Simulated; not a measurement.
Runs of the program on EuMg2Sb2. The structure is trigonal, space group P-3m1 (No. 164). Conventional cell: a = 4.695 Å, b = 4.695 Å, c = 7.724 Å, α = 90.00°, β = 90.00°, γ = 120.00°. Eu (site symmetry -3m) is surrounded by 6 Sb at 3.34 Å. Sb (site symmetry 3m) has 4 Mg at 2.86 to 2.92 Å as nearest neighbours. Mg (site symmetry 3m) is surrounded by 4 Sb at 2.86 to 2.92 Å.

| task | level | cell | cutoff (eV) | points for each segment of the path | gap on the mesh (eV) | pressure (GPa) | moment (μB) | relaxed volume (Å³/atom) |
| --- | --- | --- | --- | --- | --- | --- | --- | --- |
| relaxation of cell and atoms | PBEsol | relaxed | 420 | - | none | 0.0 | 7.00 | (a) |
| relaxation of cell and atoms | r2SCAN+D4 | relaxed | 500 | - | - | 0.0 | 7.00 | 29.17 |
| relaxation of cell and atoms | r2SCAN | relaxed | 500 | - | 0.12 | 0.0 | 7.00 | 29.53 |
| band structure | PBEsol | as given | 420 | 14 | none | -1.3 | 7.00 | - |
| relaxation of cell and atoms | PBEsol+D4 | relaxed | 420 | - | - | 0.0 | 7.00 | (b) |

Alike in all rows: potentials or basis built-in PAW; spin collinear, ferromagnetic start; k mesh 7 × 7 × 4; smearing fermi-dirac 0.05 eV.

Question: Estimate the missing entries.

Answer: (a) 28.33; (b) 27.71.

Caveats: spin-orbit coupling is left out, which moves the levels of the heavy elements; a cell with one magnetic atom can't hold antiferromagnetic order, which such compounds often take; without U or exact exchange the f levels are misplaced, which can close gaps and shift moments and volumes; the PAW data sets come from PBE, with cores solved anew for the run's functional, which leaves a small shift of forces and pressure; the plane-wave basis is chosen anew once the cell has moved, so the energies of steps on either side of that aren't comparable (some runs); the magnetic or orbital state may not be the lowest (some runs); odd divisions of the mesh miss points on the zone boundary, where band edges often lie, so the gap on the mesh can be too wide (some runs).

A k mesh can miss the band edges, and the runs leave out spin-orbit coupling on Eu, Sb.

A gap of «none» marks a metal or a gap under the smearing width.

Not every run made on this cell is shown here.

Wall times with 5 atoms in the input: PBEsol band structure, 35 s; PBEsol+D4 cell relaxation, 45 s; PBEsol cell relaxation, 56 s; r2SCAN cell relaxation, 2 min; r2SCAN+D4 cell relaxation, 3.5 min. They ran on 2 threads of various Arm Neoverse and Intel Xeon processors. Launch command of the longest: `dft run input.yaml --threads 2 --pin off --max-ram 5120MiB --backend cpu --events-out ev --progress --plain --runs-dir out`. Each time covers all that its run computed. The hosts were shared, and the program was a development build.
